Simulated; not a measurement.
**NaInO2: distorted cells**

The calculation used DFT PBE, scalar-relativistic, plane waves, PAW.

Cutoff 420 eV; k points 12×12×12 on the computed 4-atom cell (Γ-centred); Gaussian smearing, width 0.02 eV; no spin polarisation.

Reference cell:

```
Na In O
1.0
     1.62288    0.93697    5.42613
    -1.62288    0.93697    5.42613
     0.00000   -1.87394    5.42613
Na In O
1 1 2
Direct
  0.50000 0.50000 0.50000
  0.00000 0.00000 0.00000
  0.73845 0.73845 0.73845
  0.26155 0.26155 0.26155
```

Each variant moves atoms of this cell by the vectors given, if any (Å), and then applies a symmetric strain (tensor components, Cartesian axes). The reference cell isn't relaxed at this level. Energies are per atom at zero smearing, counted from the lowest variant. Pressure is positive in compression.

1. strain (xx yy zz yz xz xy, %) -0.31 -1.72 -0.13 -0.16 -0.61 0.16; moves: Na1 (-0.201, 0.203, 0.151); In2 (0.149, -0.139, -0.181); O3 (0.114, 0.086, -0.094); O4 (-0.062, -0.151, 0.124)
2. strain (xx yy zz yz xz xy, %) -0.38 -0.36 1.13 -0.39 0.00 0.00; moves: Na1 (0.007, 0.000, 0.000); In2 (-0.014, 0.000, 0.000); O3 (0.003, 0.137, -0.035); O4 (0.003, -0.137, 0.035)
3. strain (xx yy zz yz xz xy, %) 5.27 5.27 2.27 0.00 0.00 0.00; moves: O3 (0.000, 0.000, -0.085); O4 (0.000, 0.000, 0.085)
4. strain (xx yy zz yz xz xy, %) -2.94 -2.94 0.06 0.00 0.00 0.00; moves: O3 (0.000, 0.000, 0.141); O4 (0.000, 0.000, -0.141)
5. strain (xx yy zz yz xz xy, %) 0.83 0.83 6.83 0.00 0.00 0.00; moves: O3 (0.000, 0.000, -0.354); O4 (0.000, 0.000, 0.354)
6. strain (xx yy zz yz xz xy, %) -4.59 -4.59 -1.59 0.00 0.00 0.00; moves: O3 (0.000, 0.000, 0.354); O4 (0.000, 0.000, -0.354)

```csv
result,ΔE (meV/atom),P (GPa),largest force (eV/Å),gap on mesh (eV)
A,345.2,19.23,4.56,1.09
B,46.8,7.89,1.45,2.03
C,323.4,23.20,6.13,1.35
D,375.8,11.86,4.16,1.33
E,0.0,-5.87,0.40,1.51
F,5.1,7.86,1.22,2.03
```

Task: Which variant gave which result?

Result: A is 5, B is 4, C is 1, D is 6, E is 3, F is 2.

Time and hardware: 6 timed runs behind this (PBE single point; inputs of 4 atoms) took 7.2 to 68 s of wall time each (median 8.6 s), on one thread (processor not recorded). The program was a development build.
